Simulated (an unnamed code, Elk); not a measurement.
# Do Elk and the unnamed code agree on ThP (Fm-3m)?

```
Th P
1.0
     0.00000    2.91200    2.91200
     2.91200    0.00000    2.91200
     2.91200    2.91200    0.00000
Th P
1 1
Cartesian
  2.9120 2.9120 2.9120
  0.0000 0.0000 0.0000
```

Cell and positions are as listed in the database, not relaxed. Both programs use LDA, scalar-relativistic bands, a 8×8×8 mesh for the density and a 16×16×16 mesh for the levels. Elk 11.2.3 with local patches: APW+lo, RKmax 7.5, extra and conduction local orbitals on the fine mesh. The unnamed code: LAPW with a basis error target of 1 meV/atom.

Task: How do the interband spectra along x compare, as means of ε₂ over windows of 3 eV (independent particles; Gaussian lines of σ = 0.15 eV in the unnamed code, Lorentzian lines of half width 0.11 eV in Elk)?

Result: 

| window (eV) | Elk | unnamed code | unnamed code/Elk |
| --- | --- | --- | --- |
| 3 to 6 | 10.20 | 10.52 | 1.03 |
| 6 to 9 | 6.91 | 7.11 | 1.03 |
| 9 to 12 | 1.50 | 1.42 | 0.95 |
| 12 to 15 | 1.13 | 1.13 | 1.00 |
| 15 to 18 | 0.53 | 0.48 | 0.91 |
| 18 to 21 | 1.11 | 1.10 | 0.99 |
| 21 to 24 | 1.60 | 1.67 | 1.04 |

Lorentzian tails move some weight between windows, most of all next to a gap or a strong peak.

Task: And the Drude plasma energy along x?

Result: Elk's sum at the mesh points (smearing 0.11 eV) gives 5.37 eV, the unnamed code's at the mesh points (smearing 0.027 eV) 4.91 eV, and a sum over the unnamed code's slopes with each state quadratic over its cell 5.63 eV. Sums at mesh points hang on mesh and smearing, so their spread is mostly sampling and not basis.

Known limits: no spin-orbit coupling on heavy atoms; these sums move with the mesh, by several per cent and more for small sheets.

Wall time with 2 atoms in the input: LDA band structure in the unnamed code, 72 s, on one thread of Intel Xeon Platinum 8488C (Sapphire Rapids). The hosts were shared with other jobs. The unnamed code was a development build.
